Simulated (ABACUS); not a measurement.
**InAs under changes of volume**

One of the cells (28.529 Å³/atom); the others are scaled copies at fixed shape and fractional positions:

```
In As
1.0
     4.31140    0.00000    0.00000
    -2.15570    3.73378    0.00000
     0.00000    0.00000    7.08879
In As
2 2
Direct
  0.33333 0.66667 0.00059
  0.66667 0.33333 0.50059
  0.33333 0.66667 0.37491
  0.66667 0.33333 0.87491
```

Measurements of this composition are mostly on another form, of space group No. 216.

| Property | Result |
| --- | --- |
| Program | ABACUS 3.10.1 |
| Functional | PBE |
| Potentials or basis | PseudoDojo NC SR 0.4.1 PBE standard |
| Cutoff | 1143 eV |
| Density cutoff | 4572 eV |
| Basis | plane waves |
| k mesh | 7 × 7 × 4 |
| Occupations | fermi-dirac, width 0.05 eV |
| Spin | no spin polarisation |

```csv
volume (Å³/atom),energy over the lowest point (meV/atom),pressure (GPa),largest force (eV/Å)
26.817,49.03,6.1,0.026
27.387,29.98,4.6,0.022
27.958,16.04,3.2,0.018
28.529,6.71,2.0,0.013
29.099,1.51,0.9,0.006
29.670,0.00,-0.1,0.001
30.240,?,?,?
```

What does the run at 30.240 Å³/atom give?

Energy over the lowest point 1.79 meV/atom; pressure -0.9 GPa; largest force 0.003 eV/Å.

Worked out: A Birch-Murnaghan fit of order 3 (a polynomial in V^(-2/3)) to the other rows has its minimum at 29.63 Å³/atom with B0 = V·E''(V) = 49 GPa and B' = 4.7 at fixed shape and positions, which overstates the stiffness. It gives 1.80 meV/atom at 30.240 Å³/atom, against the run's 1.79, and -dE/dV = -0.9 GPa, against -0.9.

Energies are extrapolated to zero smearing.

Timing: 7 timed runs behind this (PBE equation of state; inputs of 4 atoms) needed 17 to 20 s of wall time each (median 17 s), on 4 MPI ranks of AMD EPYC 9R45 (Zen 5). Launch command: `OMP_NUM_THREADS=1 mpirun -np 4 abacus > log`. The hosts were shared, so the times are rough.
